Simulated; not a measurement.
## MgPd3: how the energy converges with the cutoff

MgPd3, I4/mmm, a = 3.976 Å, c = 7.736 Å. The structure is a Materials Project entry; whether it is the stable form wasn't checked. The program: PBE, PAW, cutoff varied, Γ-centred 14×14×14 mesh on 4 atoms, Gaussian smearing 0.10 eV; no spin polarisation. Single points at one geometry, the cutoff alone changed; ΔE is the energy at zero smearing over the run at 600 eV. The runs up to 350 eV lie under the cutoff recommended for these PAW datasets.

| cutoff (eV) | ΔE (meV/atom) |
| --- | --- |
| 200 | 9448.38 |
| 250 | 1386.62 |
| 300 | 147.99 |
| 350 | 9.92 |
| 420 | 2.03 |
| 500 | ? |

Q: Assume ΔE falls exponentially with the cutoff, fit y = ln ΔE against x, the cutoff in eV, to the other rows, and predict the missing value.

A: y = 9.154, 7.235, 4.997, 2.295, 0.708. Means x = 304.0, y = 4.8778; Σ(Δx)² = 29320, ΣΔxΔy = -1175; the slope is their ratio. y = 17.06 − 0.04007 x, a factor of ten per 57 eV. At 500 eV this gives ΔE = 0.05 meV/atom. The run gave 0.35, a ratio of 0.14. Between neighbouring rows the decay runs from a factor of ten per 43 eV to one per 105 eV, so one exponential is only a rough guide. The fast fall gives way to a slow tail, so a fit to low cutoffs promises convergence too early.

5 further runs of this set didn't finish or converge.

Run times: 7 of the runs behind this (PBE single point; inputs of 4 atoms) took 6.5 to 21 s of wall time each (median 10 s), on 2 threads (processor not recorded). The program was a development build.
